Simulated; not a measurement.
TiNCl:

```
Ti Cl N
1.0
     3.25800    0.00000    0.00000
     0.00000    3.93700    0.00000
     0.00000    0.00000    7.80300
Ti Cl N
2 2 2
Direct
  0.50000 0.00000 0.90000
  0.00000 0.50000 0.10000
  0.00000 0.00000 0.67000
  0.50000 0.50000 0.33000
  0.00000 0.00000 0.05000
  0.50000 0.50000 0.95000
```

Base run:

- Program: an electronic-structure code
- Functional: PBEsol
- Potentials or basis: built-in PAW
- Cutoff: 420 eV (not typed: the program's choice for these potentials)
- k mesh: 8 × 7 × 4
- Occupations: fermi-dirac, width 0.05 eV
- Spin: no spin polarisation

Its results: band gap on the k mesh 0.56 eV, direct; pressure -1.6 GPa; largest force 0.675 eV/Å.

The run is repeated on the same cell with these changes: functional from PBEsol to LDA. What comes out?

Band gap on the k mesh 0.53 eV, direct; pressure -5.1 GPa; largest force 0.804 eV/Å.

LDA binds more tightly than PBEsol, so the same cell stands under less pressure.

Caveats: the PAW data sets come from PBE, with cores solved anew for the run's functional, which leaves a small shift of forces and pressure.

Wall times with 6 atoms in the input: PBEsol band structure, 35 s; LDA band structure, 44 s. They ran on 2 threads of Intel Xeon at 2.5 GHz (Skylake/Cascade Lake). Each time covers all that its run computed. The hosts were shared with other jobs. The program was a development build.
